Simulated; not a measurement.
Runs of the program on SiC (Moissanite 3C). The structure is cubic, space group F-43m (No. 216). Conventional cell: a = 4.358 Å, b = 4.358 Å, c = 4.358 Å, α = 90.00°, β = 90.00°, γ = 90.00°. Si (site symmetry -43m) has 4 C at 1.89 Å as nearest neighbours. Around C (site symmetry -43m) lie 4 Si at 1.89 Å.

```tsv
task	level	cell	k mesh	cutoff (eV)	smearing	basis error allowed	mesh quality	gap on the mesh (eV)	pressure (GPa)	relaxed volume (Å³/atom)
single point	PBE	as given	10 × 10 × 10	349	gaussian 0.017 eV	0.001 eV/atom	not flagged	1.36	3.3	-
phonons	PBE	as given	7 × 7 × 7	373	fermi-dirac 0.05 eV	0.001 eV/atom	not flagged	1.60	-	-
relaxation of cell and atoms	RPBE+D3(BJ)	relaxed	10 × 10 × 10	-	fermi-dirac 0.05 eV	0.001 eV/atom	not flagged	(b)	0.0	(a)
single point	PBE	as given	4 × 4 × 4	318	fermi-dirac 0.03 eV	0.002 eV/atom	coarse	1.31	3.7	-
single point	PBE	as given	10 × 10 × 10	349	gaussian 0.023 eV	0.001 eV/atom	not flagged	1.36	3.3	-
single point	PBE	as given	4 × 4 × 4	318	fermi-dirac 0.04 eV	0.002 eV/atom	coarse	1.31	3.7	-
relaxation of cell and atoms	BLYP+D4	relaxed	10 × 10 × 10	-	fermi-dirac 0.05 eV	0.001 eV/atom	not flagged	1.70	0.0	10.31
single point	PBE	as given	10 × 10 × 10	349	gaussian 0.013 eV	0.001 eV/atom	not flagged	1.36	3.3	-
```

Alike in all rows: potentials or basis all-electron LAPW, scalar-relativistic; no spin polarisation.

Problem. Estimate the missing entries.

Solution. (a) 9.62; (b) 1.30.

Caveats: some runs use coarse meshes; an odd mesh through Γ misses points on the zone boundary, where band edges often lie (some runs).

Wall-clock times: PBE single point (5 runs, 2 atoms), 2.3 to 6.9 s each; BLYP+D4 cell relaxation (2 atoms), 12 s; PBE phonon run, 21 s; RPBE+D3(BJ) cell relaxation (2 atoms), 22 s. They ran on one thread of Intel Xeon Platinum 8375C (Ice Lake) or Intel Xeon Platinum 8488C (Sapphire Rapids). The times give a sense of scale, and aren't a controlled comparison. The hosts were shared, and the program was a development build.
